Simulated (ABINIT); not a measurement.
Input of an ABINIT 10.8.3 (patched build) run:

Contents of run.abi:

```
# Datasets: one volume each
ndtset 7
getwfk -1
scalecart1 3*0.9795861087
scalecart2 3*0.9864848297
scalecart3 3*0.9932883884
scalecart4 3*1.0000000000
scalecart5 3*1.0066227096
scalecart6 3*1.0131594038
scalecart7 3*1.0196128224

# Pseudopotentials
pp_dirpath "./"
pseudos "Te.GGA_PBE-JTH.xml, Sn.GGA_PBE-JTH.xml"

# Structure
acell 3.9047 3.9047 3.9047 Angstrom
rprim
     1.0000000000     0.0000000000     0.0000000000
     0.0000000000     1.0000000000     0.0000000000
     0.0000000000     0.0000000000     1.0000000000
ntypat 2
znucl 52 50
natom 2
typat 1 2
xred
     0.5000000000     0.5000000000     0.5000000000
     0.0000000000     0.0000000000     0.0000000000

# Plane-wave basis
ecut 26.0
pawecutdg 48.0
pawxcdev 0

# k points
kptopt 1
ngkpt 7 7 7
nshiftk 1
shiftk 0.0 0.0 0.0

# Exchange and correlation
ixc -116133

# Bands and occupations
nband 14
occopt 3
tsmear 0.00183747

# SCF cycle
nstep 100
tolvrs 1.0e-9

# Output
iomode 3
prtwf 1
prtden 0
prteig 0
prtebands 0
enunit 2
```

Potentials or basis: JTH PAW PBE v2.0.

Launch:

```sh
$ abinit run.abi > log 2>&1
```

Q: What does it give for the bulk modulus?

A: 56 GPa (rough).

Q: Estimate the equilibrium volume.

A: 27.12 Å³/atom (rough: see the caveat).

Energy against volume, from the lowest point:
```
volume (Å³/atom)  energy (meV/atom)
          27.981               0.00
          28.576               7.58
          29.172              18.18
          29.767              31.31
          30.362              46.66
          30.958              63.73
          31.553              82.26
```

Caveat: pressures at fixed basis lie under the slope of the energies; the minimum lies near or beyond the end of the volumes run; the PAW data sets were made with another functional, which shifts forces and pressure a little. The run has no spin-orbit coupling, so splittings on Te are missing.

Run time: the PBEsol equation of state behind this (2 atoms in its input) needed 2.4 min of wall time on one thread of Arm Neoverse V2. The host was shared, so the time is rough.
